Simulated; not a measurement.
**TiH2 under pressure: fit and missing row**

TiH2, Fm-3m, a = 4.423 Å. The structure is a Materials Project entry; whether it is the stable form wasn't checked. The program: PBE, PAW, 420 eV, Γ-centred 16×16×16 mesh on 3 atoms, Gaussian smearing 0.10 eV; no spin polarisation. Cell and atoms are relaxed at each pressure, and no other structure is tried, so the rows at high pressure may lie past a change of phase.

| V (Å³/atom) | P (GPa) |
| --- | --- |
| ? | 89.97 |
| 5.743 | 49.96 |
| 6.293 | 25.00 |
| 6.696 | 12.00 |
| 7.016 | 4.04 |
| 7.159 | 1.00 |
| 7.209 | 0.00 |
| 7.261 | -1.00 |

**Question.** Take V0 = 7.209 Å³/atom, fit the third-order Birch–Murnaghan form to the other rows, and predict the missing volume.

**Answer.** With the Eulerian strain f = ½[(V0/V)^(2/3) − 1] and y = P/[3f(1 + 2f)^(5/2)], the form is the line y = B0 + 1.5 B0 (B0′ − 4) f. Rows (f, y): 0.08183, 139.3; 0.04741, 140.1; 0.02522, 140.2; 0.00913, 141.0; 0.00233, 141.4; -0.00239, 141.2. Means f = 0.02725, y = 140.53; Σ(Δf)² = 0.005217, ΣΔfΔy = -0.1252; the slope is their ratio. y = 141.2 − 23.99 f GPa, so B0 = 141.2 GPa and B0′ = 4 + 2 × (-23.99)/(3 × 141.2) = 3.89. P = 89.97 GPa is met at f = 0.12447 (y = 138.21), so V = V0 (1 + 2f)^(−3/2) = 5.165 Å³/atom. The run gave 5.167 Å³/atom, so the fit is 0.002 Å³/atom too low, a small miss on the scale of the series. The form still works here, 79 % of the fitted range beyond its end.

The mesh isn't the same in all rows (16×16×16, 18×18×18).

Timing: 8 of the runs behind this (inputs of 3 atoms) took 6.6 to 13 s of wall time each (median 11 s), on one thread (processor not recorded). For example: PBE cell relaxation, 12 s. The program was a development build.
